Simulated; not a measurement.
# Point defect: C interstitial in InP

The calculation used DFT PBE, scalar-relativistic, plane waves, PAW. Settings: 420 eV cutoff, 2×2×2 k-mesh, shifted by half a step, Gaussian smearing of 0.02 eV, collinear spin in charge +1, +3 alone.

Host crystal, relaxed:

```yaml
crystal:
  lattice:
    - [0.00000, 2.97989, 2.97989]
    - [2.97989, 0.00000, 2.97989]
    - [2.97989, 2.97989, 0.00000]
  atoms:
    - { symbol: In, position: [0.00000, 0.00000, 0.00000] }
    - { symbol: P, position: [0.25000, 0.25000, 0.25000] }
```

Supercell of 32 atoms, rows in host cell vectors: 3 -1 -1; -1 3 -1; -1 -1 3. Atoms relax at the host's cell, keeping the symmetry that the supercell leaves at the site. The cell is small, so energies carry finite-size errors of tenths of an eV. The host's Kohn–Sham gap is 0.44 eV.

Defect: C interstitial at (0.500, 0.500, 0.500) of the host cell, charge +1.

(1) Give the relaxed supercell.

## Answers

(1)
```
In P C
1.0
    -5.95979    5.95979    5.95979
     5.95979   -5.95979    5.95979
     5.95979    5.95979   -5.95979
In P C
16 16 1
Cartesian
  -0.0686 -0.0686 6.0284
  6.1363 2.9799 2.9799
  -0.0686 6.0284 -0.0686
  -2.9799 2.9799 5.9598
  -0.1765 2.9799 2.9799
  2.9799 6.1363 2.9799
  2.9799 2.9799 6.1363
  0.0686 0.0686 0.0686
  -2.9799 5.9598 2.9799
  5.9598 2.9799 -2.9799
  6.0284 -0.0686 -0.0686
  2.9799 -2.9799 5.9598
  5.9598 -2.9799 2.9799
  2.9799 5.9598 -2.9799
  2.9799 2.9799 -0.1765
  2.9799 -0.1765 2.9799
  1.4418 -1.5315 4.5180
  7.4913 1.4418 1.4418
  1.4418 4.5180 -1.5315
  -1.5315 1.4418 4.5180
  1.7909 1.7909 1.7909
  4.1689 4.1689 1.7909
  4.1689 1.7909 4.1689
  -4.4283 4.5180 4.5180
  -1.5315 4.5180 1.4418
  1.4418 7.4913 1.4418
  1.7909 4.1689 4.1689
  4.5180 -4.4283 4.5180
  1.4418 1.4418 7.4913
  4.5180 4.5180 -4.4283
  4.5180 1.4418 -1.5315
  4.5180 -1.5315 1.4418
  2.9799 2.9799 2.9799
```
Around the defect: 4 P at 2.06 Å. The run ended with a moment of 0.50 μB, which may not be the ground spin state.

Wall time of the runs, where recorded: PBE single point (32 atoms), 11 s; PBE relaxation (4 runs, 33 atoms), 74 s to 4.3 min each. They ran on 4 threads of Arm Neoverse V2. Launch command: `dft run input.yaml --threads 4 --pin off --max-ram 6144MiB --backend cpu --events-out ev --progress --plain --runs-dir out`. The times give a sense of scale, and aren't a controlled comparison. The machines were shared with other jobs. The program was a development build.
